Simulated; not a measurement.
# SnS: convergence with k mesh

SnS:

```
Sn S
1.0
     2.07400   -5.74000    0.00000
     2.07400    5.74000    0.00000
     0.00000    0.00000    4.17700
Sn S
2 2
Direct
  0.12000 0.88000 0.75000
  0.88000 0.12000 0.25000
  0.34900 0.65100 0.75000
  0.65100 0.34900 0.25000
```

Measurements of this composition are mostly on another form, of space group No. 62.

| Item | Value |
| --- | --- |
| Program | unnamed code |
| Task | convergence study |
| Functional | PBE |
| Potentials or basis | PseudoDojo standard (PBE files) |
| Cutoff | 980 eV |
| Density cutoff | 3918 eV |
| k mesh | 2 × 2 × 2 |
| Occupations | methfessel-paxton, width 0.1 eV |
| Spin | no spin polarisation |

These are the settings of the first run; the series varies k mesh, with any setting tied to it.

Hardware: 2 threads of Intel(R) Xeon(R) Processor @ 2.50GHz (Skylake/Cascade Lake), on a shared host.

Q: The values tried are 2 × 2 × 2, 3 × 3 × 3, 4 × 4 × 4, 5 × 5 × 5, 6 × 6 × 6, 8 × 8 × 7, 9 × 9 × 9, 11 × 11 × 11, loosest first. From which on does the largest force stay within 0.005 eV/Å of the tightest run that finished?

A: From 8 × 8 × 7 on.

```csv
k mesh,"energy less the tightest run, at zero smearing (meV/atom)",pressure (GPa),largest force (eV/Å),gap on the mesh (eV),SCF cycles,CPU time (s),peak memory (GiB)
2 × 2 × 2,172.05,0.30,1.080,0.783,8,6.3,0.5
3 × 3 × 3,4.28,-1.25,0.449,1.111,7,7.5,0.5
4 × 4 × 4,-4.73,-1.40,0.443,0.818,8,16,0.56
5 × 5 × 5,0.42,-1.41,0.408,0.998,8,20,0.58
6 × 6 × 6,0.50,-1.38,0.416,0.663,8,37,0.67
8 × 8 × 7,0.11,-1.38,0.414,0.707,8,59,0.8
9 × 9 × 9,0.08,-1.39,0.411,0.747,8,89,0.95
11 × 11 × 11,0.00,-1.40,0.410,0.776,8,150,1.3
```

Against the tightest run, the energy stays within 1 meV/atom from 5 × 5 × 5 on; the pressure stays within 0.1 GPa from 4 × 4 × 4 on. Not settled before the last step: the gap on the mesh (to 0.01 eV). Meshes of other sizes hit other points, so gaps and Fermi surfaces needn't settle smoothly. The tightest run that finished is the yardstick and may itself not be fully converged.

Caveat, for the tightest run too: odd divisions of the mesh miss points on the zone boundary, where band edges often lie, so the gap on the mesh can be too wide; spin-orbit coupling is left out, which moves the levels of the heavy elements; the cell was measured hot, at 905 K.
